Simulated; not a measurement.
A first try at an all-electron equation of state of ZnSe, space group F-43m, using the program through its Python package.

The script, `eos_lapw.py`:
```python
'''E(V) of ZnSe on LAPW.'''

from dataclasses import dataclass

import dft
from ase.eos import EquationOfState
from ase.units import GPa
import numpy as np


@dataclass(frozen=True)
class Settings:
    kgrid: tuple[int, ...] = (6, 6, 6)
    filling: str = 'cold'
    width_ev: float = 0.01
    xc: str = 'pbe'
    charge: float = 0.5
    max_scf: int = 55


opts = Settings()

VECTORS = np.array([
    [0.0, 2.8338, 2.8338],
    [2.8338, 0.0, 2.8338],
    [2.8338, 2.8338, 0.0],
])
SITES = [
    ('Zn', [0.0, 0.0, 0.0]),
    ('Se', [0.25, 0.25, 0.25]),
]


def build(cell):
    crystal = dft.Crystal(lattice=dft.Lattice.of(cell))
    for symbol, position in SITES:
        crystal = crystal.atom(symbol, position)
    return crystal

volumes, energies = [], []
for scale in np.linspace(0.92, 1.08, 5):
    cell = VECTORS * scale ** (1 / 3)
    setup = (
        build(cell).calculation()
        .kpoints(*opts.kgrid)
        .occupations(opts.filling, width=opts.width_ev)
        .functional(opts.xc)
        .charge(opts.charge)
        .scf(max_iterations=opts.max_scf)
        .pseudopotentials('all_electron', lapw=True)
    )
    report = setup.run(threads=1).report
    volumes.append(abs(np.linalg.det(cell)) / len(SITES))
    energies.append(report['free_energy_ev'] / len(SITES))
    print(f'{scale:.3f} {volumes[-1]:9.4f} A^3/atom {energies[-1]:16.5f} eV/atom  (estimated basis error {1000 * report["lapw_basis_errors"]["total_ev_per_atom"]:.2f} meV/atom)')
v0, e0, bulk = EquationOfState(volumes, energies, eos='birchmurnaghan').fit()
print(f'V0 = {v0:.4f} A^3/atom, B0 = {bulk / GPa:.1f} GPa')
```

```console
$ python eos_lapw.py
0.920   20.9361 A^3/atom     -57502.17568 eV/atom  (estimated basis error 0.11 meV/atom)
0.960   21.8463 A^3/atom     -57502.05234 eV/atom  (estimated basis error 0.11 meV/atom)
1.000   22.7566 A^3/atom     -57501.92385 eV/atom  (estimated basis error 0.11 meV/atom)
1.040   23.6669 A^3/atom     -57501.79225 eV/atom  (estimated basis error 0.11 meV/atom)
1.080   24.5771 A^3/atom     -57501.65912 eV/atom  (estimated basis error 0.11 meV/atom)
RuntimeWarning: invalid value encountered in power
OptimizeWarning: Covariance of the parameters could not be estimated
UserWarning: The minimum volume of your fit is not in your volumes.  You may not have a minimum in your dataset!
V0 = -13.9824 A^3/atom, B0 = -8.7 GPa
```
(Warnings from the package without file and line.)

The script ran to its end, but the result can't be trusted. Why?

The fault: the net charge is wrong for this system. Mended:

```diff
--- before
+++ after
@@ -12,3 +12,2 @@
 class Settings:
-    kgrid: tuple[int, ...] = (6, 6, 6)
     filling: str = 'cold'
@@ -16,4 +15,4 @@
     xc: str = 'pbe'
-    charge: float = 0.5
     max_scf: int = 55
+    kgrid: tuple[int, ...] = (6, 6, 6)
 
@@ -44,7 +43,6 @@
         build(cell).calculation()
-        .kpoints(*opts.kgrid)
         .occupations(opts.filling, width=opts.width_ev)
         .functional(opts.xc)
-        .charge(opts.charge)
         .scf(max_iterations=opts.max_scf)
+        .kpoints(*opts.kgrid)
         .pseudopotentials('all_electron', lapw=True)
```

With that change:

Output of `python eos_lapw.py`:
```text
0.920   20.9361 A^3/atom     -57499.98996 eV/atom  (estimated basis error 0.11 meV/atom)
0.960   21.8463 A^3/atom     -57500.02894 eV/atom  (estimated basis error 0.11 meV/atom)
1.000   22.7566 A^3/atom     -57500.04920 eV/atom  (estimated basis error 0.11 meV/atom)
1.040   23.6669 A^3/atom     -57500.05436 eV/atom  (estimated basis error 0.11 meV/atom)
1.080   24.5771 A^3/atom     -57500.04734 eV/atom  (estimated basis error 0.11 meV/atom)
V0 = 23.5666 A^3/atom, B0 = 56.6 GPa
```

Notes:
- All-electron totals depend on functional, relativistic treatment and basis; only differences at equal settings carry meaning.
- The structure is a deposited one; some such entries were measured under pressure or heat, so a shift against it needn't be the functional's error alone.
- Run time: 50 s on 1 thread of Intel(R) Xeon(R) Processor @ 2.30GHz (shared host), peak memory 0.46 GiB.
